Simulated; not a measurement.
# K2Se with arsenic replacing Se, one structure, two calculations

Cell: a supercell of K2Se (antifluorite type, Fm-3m) built from a COD entry, with the ions relaxed around the defect (PBE).

Space group Fm-3m (No. 225); a = 15.3520 Å.

```csv
site,Wyckoff,site symmetry,x,y,z
K1,32f,.3m,0.1234,0.1234,0.1234
K4,32f,.3m,0.6258,0.3742,0.3742
As,4a,m-3m,0.0000,0.0000,0.0000
Se18,24d,m.mm,0.2500,0.2500,0.0000
Se24,4b,m-3m,0.5000,0.5000,0.5000
```

One atom of each set is listed; the run and its k-mesh use a cell of 24 atoms with edges of 10.86, 10.86, 10.86 Å.

First run. Level of theory: DFT, PBE, plane waves and PAW, scalar-relativistic, 420 eV cutoff, Γ-centred 2×2×2 k-points, Fermi–Dirac smearing 0.01 eV, cell charge -1.

```json
{"site": "K1", "V_zz (10²¹ V/m²)": "-0.87", "η": "0.00"}
{"site": "K4", "V_zz (10²¹ V/m²)": "0.22", "η": "0.00"}
{"site": "As", "V_zz (10²¹ V/m²)": "0.00", "η": "–"}
{"site": "Se18", "V_zz (10²¹ V/m²)": "-1.89", "η": "0.24"}
```

Second run. The same atoms and settings, except that the functional is r2SCAN and the cutoff is 500 eV.

Q: Given the first result, estimate the second.

A: 

```json
{"site": "K1", "V_zz": "-0.96", "η": "0.00", "change of V_zz": "-0.09"}
{"site": "K4", "V_zz": "0.22", "η": "0.00", "change of V_zz": "0.00"}
{"site": "As", "V_zz": "0.00", "η": "–", "change of V_zz": "0.00"}
{"site": "Se18", "V_zz": "-1.88", "η": "0.13", "change of V_zz": "+0.01"}
```

The largest change of V_zz is on K1, from -0.87 to -0.96. In per cent, |V_zz| changes by +10 on K, -1 on Se (all sites that start above 0.5). Other sites without a gradient aren't listed.

The defect repeats with the cell of 24 atoms, so it feels its images: sites between two images don't show the values beside a lone defect, and zeros or small values of η there can come from the images' arrangement. The relaxation keeps the site symmetry m-3m of the start, so the impurity can't leave its site; a start off the site could end lower. A uniform background compensates the cell's charge.
For the first run: With a gap of 0.6 eV on this mesh, small gradients can still move by 0.1 × 10²¹ V/m² or more as the k-mesh gets denser.
For the second run: With a gap of 0.8 eV on this mesh, small gradients can still move by 0.1 × 10²¹ V/m² or more as the k-mesh gets denser.

Timing: of two timed runs behind this (inputs of 24 atoms), the shorter took 2.2 min of wall time and the longer 3.3 min, on one thread of Intel Xeon at 2.5 GHz (Skylake/Cascade Lake). Launch command: `dft run input.yaml --threads 1 --pin off --max-ram 3072MiB --backend cpu --events-out ev --progress --plain --runs-dir out`. The hosts were shared, so the times are rough. The program was a development build.
